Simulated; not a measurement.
A run of the program:

Contents of input.yaml:

```yaml
crystal:
  lattice:
    - [1.5739121241, 0.9086985885, 5.1181518042]
    - [-1.5739121241, 0.9086985885, 5.1181518042]
    - [0.0, -1.8173971771, 5.1181518042]
  atoms:
    - { symbol: Zr, position: [0.5, 0.5, 0.5] }
    - { symbol: Ti, position: [0.0, 0.0, 0.0] }
    - { symbol: "N", position: [0.256326, 0.256326, 0.256326] }
    - { symbol: "N", position: [0.743674, 0.743674, 0.743674] }
kpoints:
  mp_grid: { grid: [10, 10, 10] }
scf:
  occupations: { method: fermi_dirac, width: 0.05 }
hamiltonian:
  xc: pbesol
  pseudopotentials: { kind: all_electron, lapw: { basis_error: 0.002 } }
output: {}
phonons:
  method: fd
  supercell: [1, 1, 1]
```

Potentials or basis: all-electron LAPW, scalar-relativistic.

The run is started by

```bash
$ dft run input.yaml --threads 2 --pin off --max-ram 8192MiB --backend cpu --events-out ev --progress --plain --runs-dir out
```

Hardware: 2 threads of Arm Neoverse V1, on a shared host.

Q: Estimate the wall time of this run.

A: Wall time 9.2 min on 2 threads of Arm Neoverse V1 (shared host), peak memory 1.3 GiB. Counts: scf iterations 51, plane waves 555, k points 116, bands 38.
